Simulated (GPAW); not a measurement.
Input of a GPAW 26.7.0 run:

The input run.py:

```python
from ase import Atoms
from ase.filters import FrechetCellFilter
from ase.io import write
from ase.optimize import BFGS
from ase.units import GPa
from gpaw import GPAW, PW, setup_paths

setup_paths.insert(0, '.')

atoms = Atoms(['N', 'N', 'B', 'B'],
              cell=[[2.49824, 0.0, 0.0],
                    [-1.24912, 2.1635393048, 0.0],
                    [0.0, 0.0, 6.6357]],
              scaled_positions=[[0.6666666667, 0.3333333333, 0.25],
                                [0.3333333333, 0.6666666667, 0.75],
                                [0.6666666667, 0.3333333333, 0.75],
                                [0.3333333333, 0.6666666667, 0.25]],
              pbc=True)

calc = GPAW(mode=PW(800),
            xc='PBEsol',
            kpts={'size': (9, 9, 3), 'gamma': True},
            occupations={'name': 'fermi-dirac', 'width': 0.05},
            nbands=18,
            convergence={'density': 1e-05, 'forces': 0.0001},
            maxiter=150,
            txt='gpaw.txt')
atoms.calc = calc
opt = BFGS(FrechetCellFilter(atoms, scalar_pressure=30 * GPa), trajectory='relax.traj', logfile='-')
done = opt.run(fmax=0.02, steps=60)
calc.write('gs.gpw')
write('result.traj', atoms)
print('Converged:', done)
print('Cell:', atoms.cell.cellpar().round(4))
print('Volume:', round(atoms.get_volume(), 4))
print(atoms.get_scaled_positions().round(5))
```

Potentials or basis: PAW data sets generated in the run's folder for this functional, pw.

Launch:

```sh
$ gpaw-setup -f PBEsol B N
$ OMP_NUM_THREADS=1 python run.py
```

Problem. Predict the relaxed volume.

Solution. 6.56 Å³/atom.

Problem. Estimate the relaxed cell.

Solution. a = 2.462 Å, b = 2.462 Å, c = 4.997 Å, α = 90.00°, β = 90.00°, γ = 120.00°.

Stress tensor (GPa, compression positive):
```
30.26  0.00  0.00
 0.00 30.26  0.00
 0.00  0.00 30.07
```

Caveat: the real-space grid changes only in steps as the cell moves; the volume moved by over 15 % at a fixed basis, so the end points are rough; this functional lacks dispersion, which binds the layers, so the pressure and a relaxed spacing across them are unreliable.

Time and hardware: the PBEsol cell relaxation behind this (4 atoms in its input) needed 2.6 min (wall time) on one thread of Arm Neoverse V1. The host was shared with other jobs.
